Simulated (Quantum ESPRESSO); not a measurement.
# TlCl (Pm-3m) in Quantum ESPRESSO: further runs

One crystal, TlCl, is run at these levels: PBEsol, LDA; tasks: single point.

All numbers are computed with Quantum ESPRESSO 7.5; they aren't measurements. Logs are shortened: lines on timing, memory, paths and dates and some standing lists are left out, and cuts for length are marked.

## Step 1: Starting point

Symmetry: Pm-3m, No. 221, cubic system. The conventional cell has a = 3.834 Å, b = 3.834 Å, c = 3.834 Å, α = 90.00°, β = 90.00°, γ = 90.00°. Tl (site symmetry m-3m) is surrounded by 8 Cl at 3.32 Å. Around Cl (site symmetry m-3m) lie 8 Tl at 3.32 Å.

## Step 2: Single point, PBEsol

File scf.in:

```
&CONTROL
  calculation = 'scf'
  prefix = 'pwscf'
  outdir = './tmp'
  pseudo_dir = './pseudo'
/
&SYSTEM
  ibrav = 0
  nat = 2
  ntyp = 2
  ecutwfc = 62
  nbnd = 16
  occupations = 'smearing'
  smearing = 'fd'
  degauss = 0.00367493
  force_symmorphic = .true.
/
&ELECTRONS
  conv_thr = 4d-10
  electron_maxstep = 120
  mixing_beta = 0.5
/
ATOMIC_SPECIES
Tl   204.3800 Tl.upf
Cl    35.4500 Cl.upf
CELL_PARAMETERS bohr
   7.2452099618    0.0000000000    0.0000000000
   0.0000000000    7.2452099618    0.0000000000
   0.0000000000    0.0000000000    7.2452099618
ATOMIC_POSITIONS bohr
Tl     0.0000000000    0.0000000000    0.0000000000
Cl     3.6226049809    3.6226049809    3.6226049809
K_POINTS automatic
12 12 12 0 0 0
```

File nscf.in:

```
&CONTROL
  calculation = 'nscf'
  prefix = 'pwscf'
  outdir = './tmp'
  pseudo_dir = './pseudo'
/
&SYSTEM
  ibrav = 0
  nat = 2
  ntyp = 2
  ecutwfc = 62
  nbnd = 30
  occupations = 'fixed'
  force_symmorphic = .true.
/
&ELECTRONS
  conv_thr = 1d-08
  diago_full_acc = .true.
  diago_thr_init = 1d-06
/
ATOMIC_SPECIES
Tl   204.3800 Tl.upf
Cl    35.4500 Cl.upf
CELL_PARAMETERS bohr
   7.2452099618    0.0000000000    0.0000000000
   0.0000000000    7.2452099618    0.0000000000
   0.0000000000    0.0000000000    7.2452099618
ATOMIC_POSITIONS bohr
Tl     0.0000000000    0.0000000000    0.0000000000
Cl     3.6226049809    3.6226049809    3.6226049809
K_POINTS automatic
12 12 12 0 0 0
```

Potentials or basis: PseudoDojo 0.4.1 SR PBEsol standard.

The run is started by

```sh
$ OMP_NUM_THREADS=1 pw.x -in scf.in > scf.out
$ OMP_NUM_THREADS=1 pw.x -in nscf.in > nscf.out
```

scf.out:

```text
This program is part of the open-source Quantum ESPRESSO suite
     for quantum simulation of materials; please cite
[... 9 lines left out ...]
     --------------------
     sticks:   dense  smooth     PW     G-vecs:    dense   smooth      PW
     Sum        1041    1041    305                25173    25173    4067

     Using Slab Decomposition

     bravais-lattice index     =            0
     lattice parameter (alat)  =       7.2452  a.u.
     unit-cell volume          =     380.3233 (a.u.)^3
     number of atoms/cell      =            2
     number of atomic types    =            2
     number of electrons       =        20.00
     number of Kohn-Sham states=           16
     kinetic-energy cutoff     =      62.0000  Ry
     charge density cutoff     =     248.0000  Ry
     scf convergence threshold =      4.0E-10
     mixing beta               =       0.5000
     number of iterations used =            8  plain     mixing
     Exchange-correlation= PBESOL
                           (   1   4  10   8   0   0   0)

     celldm(1)=   7.245210  celldm(2)=   0.000000  celldm(3)=   0.000000
     celldm(4)=   0.000000  celldm(5)=   0.000000  celldm(6)=   0.000000

     crystal axes: (cart. coord. in units of alat)
               a(1) = (   1.000000   0.000000   0.000000 )
               a(2) = (   0.000000   1.000000   0.000000 )
               a(3) = (   0.000000   0.000000   1.000000 )

     reciprocal axes: (cart. coord. in units 2 pi/alat)
               b(1) = (  1.000000  0.000000  0.000000 )
               b(2) = (  0.000000  1.000000  0.000000 )
               b(3) = (  0.000000  0.000000  1.000000 )

     PseudoPot. # 1 for Tl read from file:
     Tl.upf
     Pseudo is Norm-conserving + core correction, Zval = 13.0
     Generated using ONCVPSP code by D. R. Hamann
     Using radial grid of 2008 points,  6 beta functions with:
                l(1) =   0
                l(2) =   0
                l(3) =   1
                l(4) =   1
                l(5) =   2
                l(6) =   2

     PseudoPot. # 2 for Cl read from file:
     Cl.upf
     Pseudo is Norm-conserving + core correction, Zval =  7.0
     Generated using ONCVPSP code by D. R. Hamann
     Using radial grid of 1028 points,  6 beta functions with:
                l(1) =   0
                l(2) =   0
                l(3) =   1
                l(4) =   1
                l(5) =   2
                l(6) =   2

     atomic species   valence    mass     pseudopotential
     Tl               13.00   204.38000     Tl( 1.00)
     Cl                7.00    35.45000     Cl( 1.00)

     48 Sym. Ops., with inversion, found

   Cartesian axes

     site n.     atom                  positions (alat units)
         1        Tl     tau(   1) = (   0.0000000   0.0000000   0.0000000  )
         2        Cl     tau(   2) = (   0.5000000   0.5000000   0.5000000  )

     number of k points=    84  Fermi-Dirac smearing, width (Ry)=  0.0037
                       cart. coord. in units 2pi/alat
        k(    1) = (   0.0000000   0.0000000   0.0000000), wk =   0.0011574
        k(    2) = (   0.0000000   0.0000000   0.0833333), wk =   0.0069444
        k(    3) = (   0.0000000   0.0000000   0.1666667), wk =   0.0069444
        k(    4) = (   0.0000000   0.0000000   0.2500000), wk =   0.0069444
        k(    5) = (   0.0000000   0.0000000   0.3333333), wk =   0.0069444
        k(    6) = (   0.0000000   0.0000000   0.4166667), wk =   0.0069444
[... 76 lines left out ...]
        k(   83) = (   0.4166667  -0.5000000  -0.5000000), wk =   0.0069444
        k(   84) = (  -0.5000000  -0.5000000  -0.5000000), wk =   0.0011574

     Dense  grid:    25173 G-vectors     FFT dimensions: (  40,  40,  40)

     Initial potential from superposition of free atoms

     starting charge      19.9955, renormalised to      20.0000
     Starting wfcs are   13 randomized atomic wfcs +    3 random wfcs

     Self-consistent Calculation

     iteration #  1     ecut=    62.00 Ry     beta= 0.50
     Davidson diagonalization with overlap
     ethr =  1.00E-02,  avg # of iterations =  5.2

     Threshold (ethr) on eigenvalues was too large:
     Diagonalizing with lowered threshold

     Davidson diagonalization with overlap
     ethr =  3.87E-04,  avg # of iterations =  2.0

     total energy              =    -154.21063491 Ry
     estimated scf accuracy    <       0.07614050 Ry

     iteration #  2     ecut=    62.00 Ry     beta= 0.50
     Davidson diagonalization with overlap
     ethr =  3.81E-04,  avg # of iterations =  2.3

     total energy              =    -154.23071747 Ry
     estimated scf accuracy    <       0.00757737 Ry

     iteration #  3     ecut=    62.00 Ry     beta= 0.50
     Davidson diagonalization with overlap
     ethr =  3.79E-05,  avg # of iterations =  3.3

     total energy              =    -154.23174279 Ry
     estimated scf accuracy    <       0.00071201 Ry

     iteration #  4     ecut=    62.00 Ry     beta= 0.50
     Davidson diagonalization with overlap
     ethr =  3.56E-06,  avg # of iterations =  4.5

     total energy              =    -154.23180955 Ry
     estimated scf accuracy    <       0.00001242 Ry

     iteration #  5     ecut=    62.00 Ry     beta= 0.50
     Davidson diagonalization with overlap
     ethr =  6.21E-08,  avg # of iterations =  2.4

     total energy              =    -154.23181104 Ry
     estimated scf accuracy    <       0.00000319 Ry

     iteration #  6     ecut=    62.00 Ry     beta= 0.50
     Davidson diagonalization with overlap
     ethr =  1.60E-08,  avg # of iterations =  2.0

     total energy              =    -154.23181144 Ry
     estimated scf accuracy    <       0.00000144 Ry

     iteration #  7     ecut=    62.00 Ry     beta= 0.50
     Davidson diagonalization with overlap
     ethr =  7.21E-09,  avg # of iterations =  2.0

     total energy              =    -154.23181153 Ry
     estimated scf accuracy    <       0.00000010 Ry

     iteration #  8     ecut=    62.00 Ry     beta= 0.50
     Davidson diagonalization with overlap
     ethr =  5.17E-10,  avg # of iterations =  2.0

     total energy              =    -154.23181155 Ry
     estimated scf accuracy    <          9.9E-10 Ry

     iteration #  9     ecut=    62.00 Ry     beta= 0.50
     Davidson diagonalization with overlap
     ethr =  4.94E-12,  avg # of iterations =  3.8

     End of self-consistent calculation

          k = 0.0000 0.0000 0.0000 (  3119 PWs)   bands (ev):

    -8.4760  -4.6105  -4.6105  -4.3617  -4.3617  -4.3617   0.6575   3.7514
     3.7514   3.7514  12.9157  12.9157  13.0309  13.0309  13.0309  17.6273

          k = 0.0000 0.0000 0.0833 (  3122 PWs)   bands (ev):

    -8.4597  -4.6095  -4.5984  -4.3674  -4.3674  -4.3612   0.5924   3.7790
     3.7790   3.8058  11.9938  12.9444  12.9444  12.9588  13.7462  18.0395

          k = 0.0000 0.0000 0.1667 (  3118 PWs)   bands (ev):

    -8.4145  -4.6068  -4.5658  -4.3828  -4.3828  -4.3598   0.4191   3.8557
     3.8557   3.9701  10.8209  12.7077  12.7077  13.0858  14.5592  19.0348

          k = 0.0000 0.0000 0.2500 (  3118 PWs)   bands (ev):

    -8.3509  -4.6030  -4.5225  -4.4037  -4.4037  -4.3579   0.1926   3.9641
     3.9641   4.2456   9.6161  12.3860  12.3860  13.2871  15.5761  18.3207

          k = 0.0000 0.0000 0.3333 (  3118 PWs)   bands (ev):

    -8.2850  -4.5992  -4.4808  -4.4243  -4.4243  -4.3560  -0.0233   4.0769
     4.0769   4.6236   8.5083  12.0677  12.0677  13.5373  16.7910  17.4579

          k = 0.0000 0.0000 0.4167 (  3138 PWs)   bands (ev):

    -8.2353  -4.5964  -4.4517  -4.4393  -4.4393  -4.3546  -0.1752   4.1627
     4.1627   5.0485   7.6213  11.8371  11.8371  13.7744  16.8513  18.1007

          k = 0.0000 0.0000-0.5000 (  3178 PWs)   bands (ev):

    -8.2168  -4.5954  -4.4448  -4.4448  -4.4413  -4.3541  -0.2295   4.1949
     4.1949   5.2854   7.2265  11.7532  11.7532  13.8807  16.6215  18.9947

          k = 0.0000 0.0833 0.0833 (  3113 PWs)   bands (ev):

    -8.4439  -4.6031  -4.5917  -4.3726  -4.3679  -4.3658   0.5432   3.6409
     3.8052   4.0051  11.9334  12.0414  12.8744  13.3633  14.1484  18.1118

          k = 0.0000 0.0833 0.1667 (  3111 PWs)   bands (ev):

    -8.4001  -4.5982  -4.5608  -4.3866  -4.3822  -4.3650   0.4061   3.5875
     3.8780   4.2477  10.7889  11.9871  12.6782  13.5126  14.8723  18.1149

          k = 0.0000 0.0833 0.2500 (  3134 PWs)   bands (ev):

    -8.3387  -4.5941  -4.5172  -4.4054  -4.4027  -4.3629   0.2152   3.6456
     3.9805   4.5063   9.6132  11.8961  12.4021  13.6315  15.7944  18.0896

          k = 0.0000 0.0833 0.3333 (  3125 PWs)   bands (ev):

    -8.2752  -4.5902  -4.4751  -4.4236  -4.4231  -4.3608   0.0236   3.7850
     4.0870   4.7762   8.5663  11.7411  12.1207  13.7732  16.9014  17.7085

          k = 0.0000 0.0833 0.4167 (  3131 PWs)   bands (ev):

    -8.2274  -4.5874  -4.4457  -4.4379  -4.4365  -4.3592  -0.1155   3.9298
     4.1677   5.0352   7.7773  11.5957  11.9130  13.9223  17.1585  18.1391

          k = 0.0000 0.0833-0.5000 (  3150 PWs)   bands (ev):

    -8.2095  -4.5864  -4.4433  -4.4417  -4.4346  -4.3587  -0.1660   3.9914
     4.1979   5.1645   7.4584  11.5372  11.8368  13.9913  16.9775  18.7179

          k = 0.0000 0.1667 0.1667 (  3135 PWs)   bands (ev):

    -8.3605  -4.5836  -4.5387  -4.3967  -4.3831  -4.3768   0.3599   3.3479
     3.9396   4.5335  10.4141  11.3322  12.5873  13.8688  15.5273  17.4944
[... 298 lines left out ...]
    -8.0108  -4.4871  -4.4871  -4.4642  -4.4006  -4.2906   2.3397   2.6878
     2.6878   3.7028   8.8557   8.8557  10.0038  15.2812  17.2525  17.2525

          k = 0.3333 0.3333 0.3333 (  3145 PWs)   bands (ev):

    -8.0490  -4.4949  -4.4949  -4.4178  -4.3728  -4.3728   1.3437   3.2027
     3.2027   3.9526   8.8914   8.8914  10.2942  16.0535  16.5393  16.5393

          k = 0.3333 0.3333 0.4167 (  3139 PWs)   bands (ev):

    -8.0174  -4.5152  -4.4952  -4.4398  -4.3714  -4.3339   1.6389   3.0418
     3.3812   3.6980   8.5274   8.6903  10.0233  16.0585  16.6052  17.0731

          k = 0.3333 0.3333-0.5000 (  3136 PWs)   bands (ev):

    -8.0057  -4.5226  -4.4913  -4.4520  -4.3709  -4.3197   1.7713   3.0067
     3.4512   3.5537   8.3924   8.6214   9.9280  16.0688  16.6357  17.2802

          k = 0.3333 0.4167 0.4167 (  3139 PWs)   bands (ev):

    -7.9847  -4.5224  -4.5122  -4.4683  -4.3519  -4.3124   2.0411   3.0148
     3.3954   3.4564   8.2991   8.4356   9.4350  16.2656  17.1392  17.2844

          k = 0.3333 0.4167-0.5000 (  3140 PWs)   bands (ev):

    -7.9726  -4.5265  -4.5113  -4.4843  -4.3489  -4.3003   2.2610   2.9817
     3.2774   3.4412   8.2258   8.3752   9.1908  16.3202  17.2667  17.5061

          k = 0.3333-0.5000-0.5000 (  3140 PWs)   bands (ev):

    -7.9603  -4.5186  -4.5186  -4.5057  -4.3445  -4.2896   2.6601   2.9477
     2.9477   3.4682   8.2802   8.2802   8.8299  16.3799  17.5940  17.5941

          k = 0.4167 0.4167 0.4167 (  3136 PWs)   bands (ev):

    -7.9491  -4.5342  -4.5342  -4.5008  -4.3114  -4.3114   2.4406   3.2208
     3.2208   3.3860   8.0271   8.0271   8.7169  17.0219  17.4648  17.4648

          k = 0.4167 0.4167-0.5000 (  3136 PWs)   bands (ev):

    -7.9359  -4.5422  -4.5333  -4.5182  -4.3110  -4.2966   2.6729   3.1499
     3.2850   3.3029   7.8747   7.9975   8.3969  17.2154  17.5339  17.7537

          k = 0.4167-0.5000-0.5000 (  3148 PWs)   bands (ev):

    -7.9223  -4.5413  -4.5413  -4.5375  -4.3035  -4.2888   2.9571   3.1643
     3.1643   3.3077   7.8558   7.8558   8.0048  17.4324  17.8473  17.8473

          k =-0.5000-0.5000-0.5000 (  3112 PWs)   bands (ev):

    -7.9081  -4.5495  -4.5495  -4.5495  -4.2885  -4.2885   3.0864   3.2510
     3.2510   3.2510   7.6970   7.6970   7.6970  17.9429  17.9429  17.9429

     the Fermi energy is     6.2817 ev

!    total energy              =    -154.23181155 Ry
     estimated scf accuracy    <          6.3E-12 Ry
     smearing contrib. (-TS)   =      -0.00000000 Ry
     internal energy E=F+TS    =    -154.23181155 Ry

     The total energy is F=E-TS. E is the sum of the following terms:
     one-electron contribution =     -29.48236824 Ry
     hartree contribution      =      27.62116169 Ry
     xc contribution           =     -46.85493310 Ry
     ewald contribution        =    -105.51567190 Ry

     convergence has been achieved in   9 iterations

=------------------------------------------------------------------------------=
   JOB DONE.
=------------------------------------------------------------------------------=
```

It took 1.9 min on 1 thread of Arm Neoverse V1, shared host; peak memory 0.11 GiB.

What came out:

```yaml
Band_gap_on_the_k_mesh_mean-field_level: 1.94 eV, direct
```

Caveat: spin-orbit coupling is left out, which as a rule narrows the gap of such compounds by several tenths of an eV. As with any semilocal functional, this PBEsol gap is likely too small.

## Step 3: Single point, PBEsol

File scf.in:

```
&CONTROL
  calculation = 'scf'
  prefix = 'pwscf'
  outdir = './tmp'
  pseudo_dir = './pseudo'
/
&SYSTEM
  ibrav = 0
  nat = 2
  ntyp = 2
  ecutwfc = 62
  nbnd = 16
  occupations = 'smearing'
  smearing = 'fd'
  degauss = 0.00367493
  force_symmorphic = .true.
/
&ELECTRONS
  conv_thr = 4d-10
  electron_maxstep = 120
  mixing_beta = 0.5
/
ATOMIC_SPECIES
Tl   204.3800 Tl.upf
Cl    35.4500 Cl.upf
CELL_PARAMETERS angstrom
   3.8340000000    0.0000000000    0.0000000000
   0.0000000000    3.8340000000    0.0000000000
   0.0000000000    0.0000000000    3.8340000000
ATOMIC_POSITIONS crystal
Tl     0.0000000000    0.0000000000    0.0000000000
Cl     0.5000000000    0.5000000000    0.5000000000
K_POINTS automatic
8 8 8 0 0 0
```

File nscf.in:

```
&CONTROL
  calculation = 'nscf'
  prefix = 'pwscf'
  outdir = './tmp'
  pseudo_dir = './pseudo'
/
&SYSTEM
  ibrav = 0
  nat = 2
  ntyp = 2
  ecutwfc = 62
  nbnd = 110
  occupations = 'fixed'
  force_symmorphic = .true.
/
&ELECTRONS
  conv_thr = 1d-08
  diago_full_acc = .true.
  diago_thr_init = 1d-06
/
ATOMIC_SPECIES
Tl   204.3800 Tl.upf
Cl    35.4500 Cl.upf
CELL_PARAMETERS angstrom
   3.8340000000    0.0000000000    0.0000000000
   0.0000000000    3.8340000000    0.0000000000
   0.0000000000    0.0000000000    3.8340000000
ATOMIC_POSITIONS crystal
Tl     0.0000000000    0.0000000000    0.0000000000
Cl     0.5000000000    0.5000000000    0.5000000000
K_POINTS automatic
6 6 6 0 0 0
```

Potentials or basis: PseudoDojo 0.4.1 SR PBEsol standard.

The run is started by

```sh
$ OMP_NUM_THREADS=1 pw.x -in scf.in > scf.out
$ OMP_NUM_THREADS=1 pw.x -in nscf.in > nscf.out
```

Run time: 78 s. Hardware: 1 thread of Arm Neoverse V1, shared host; peak memory 0.07 GiB.

The run converged. Its results:

```yaml
Band_gap_on_the_k_mesh_mean-field_level: 1.94 eV, direct
```

Levels at points of the mesh, in eV from the valence-band top:
```
              k point  band 7  band 8  band 9  band 10  band 11  band 12  band 13  band 14
   (0.00, 0.00, 0.00)   -4.63   -1.53   -1.53    -1.53     7.63     7.63     7.75     7.75
  (0.00, 0.00, -0.50)   -5.51   -1.09   -1.09     0.00     1.94     6.47     6.47     8.60
 (0.00, -0.50, -0.50)   -3.42   -3.04   -3.04    -1.04     4.81     4.81     8.23     8.40
(-0.50, -0.50, -0.50)   -2.20   -2.03   -2.03    -2.03     2.41     2.41     2.41    12.66
```

Caveat: spin-orbit coupling is left out, which as a rule narrows the gap of such compounds by several tenths of an eV.

## Step 4: Single point, LDA

Edit scf.in of step 3 so:

```diff
@@ -10,4 +10,4 @@
   ntyp = 2
-  ecutwfc = 62
-  nbnd = 16
+  ecutwfc = 76
+  nbnd = 21
   occupations = 'smearing'
```

Edit nscf.in of step 3 so:

```diff
@@ -10,4 +10,4 @@
   ntyp = 2
-  ecutwfc = 62
-  nbnd = 110
+  ecutwfc = 76
+  nbnd = 134
   occupations = 'fixed'
@@ -31,2 +31,2 @@
 K_POINTS automatic
-6 6 6 0 0 0
+4 4 4 0 0 0
```

Potentials or basis: PseudoDojo 0.4.1 SR LDA stringent.

The run is started by

```sh
$ OMP_NUM_THREADS=1 pw.x -in scf.in > scf.out
$ OMP_NUM_THREADS=1 pw.x -in nscf.in > nscf.out
```

Wall time 92 s (1 thread of Arm Neoverse V2, shared host); peak memory 0.1 GiB.

It converged, with:

```yaml
Band_gap_on_the_k_mesh_mean-field_level: 1.87 eV, direct
```

Levels at points of the mesh, in eV from the valence-band top:
```tsv
k point	band 12	band 13	band 14	band 15	band 16	band 17
(0.00, 0.00, 0.00)	-1.51	-1.51	-1.51	7.61	7.61	7.66
(0.00, 0.00, -0.50)	-1.05	-1.05	0.00	1.87	6.38	6.38
(0.00, -0.50, -0.50)	-3.03	-3.03	-1.01	4.75	4.75	8.19
(-0.50, -0.50, -0.50)	-2.00	-2.00	-2.00	2.34	2.34	2.34
```

Caveat: spin-orbit coupling is left out, which as a rule narrows the gap of such compounds by several tenths of an eV. A k mesh can miss the band edges.

## Step 5: Overview

```tsv
level	potentials or basis	k mesh	cutoff (eV)	k mesh of the self-consistent run	form of the LDA	gap on the mesh (eV)
PBEsol	PseudoDojo 0.4.1 SR PBEsol standard	12 × 12 × 12	844	12 × 12 × 12	-	1.94
PBEsol	PseudoDojo 0.4.1 SR PBEsol standard	6 × 6 × 6	844	8 × 8 × 8	-	1.94
LDA	PseudoDojo 0.4.1 SR LDA stringent	4 × 4 × 4	1034	8 × 8 × 8	PW92	1.87
```

Alike in all rows: task single point; no spin polarisation; cell as given; smearing fixed.

Caveats: spin-orbit coupling is left out, which as a rule narrows the gap of such compounds by several tenths of an eV.

Absolute energies hang on the potentials; compare differences alone.
